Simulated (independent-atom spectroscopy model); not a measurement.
**Mn₃RhN: X-ray fluorescence**

Material: Mn₃RhN, density 7.661 g/cm³ (from a cell in the Crystallography Open Database). Simulated primary fluorescence of a thick homogeneous sample (Sherman equation, xraylib cascade cross sections); no secondary enhancement or detector response. Only a fixed set of main lines is modelled (Kα, Kβ; from Sc Lℓ, Lη, Lα, Lβ1-4,6,15, Lγ1-3; from Gd Mα and Mβ, which are rough), and Siegbahn partners within 80 eV are merged at their weighted mean. Lines under 1 keV or 0.3 % are left out.

Conditions: 17.479 keV photons, incidence 60°, take-off 40° from the surface.

```
energy (keV)  assignment  relative intensity  depth (μm)
       2.696    Rh Lα1,2                 1.3         1.4
       2.834      Rh Lβ1                0.53         1.5
       2.906    Rh Lβ3,4                0.31         1.6
       5.895    Mn Kα1,2               100.0         3.8
       6.490    Mn Kβ1,3                16.9         4.7
```

The depth is the 1/e sampling depth of each line in this geometry.

Task: How do the shares of the listed intensity compare with the atomic fractions?

Result: Mn: 98.2 % of the intensity, 60.0 % of the atoms; Rh: 1.8 % of the intensity, 20.0 % of the atoms. Excitation, fluorescence yield and absorption in the matrix differ from line to line. No peak is listed for N (not excited, outside the range or under the cut).
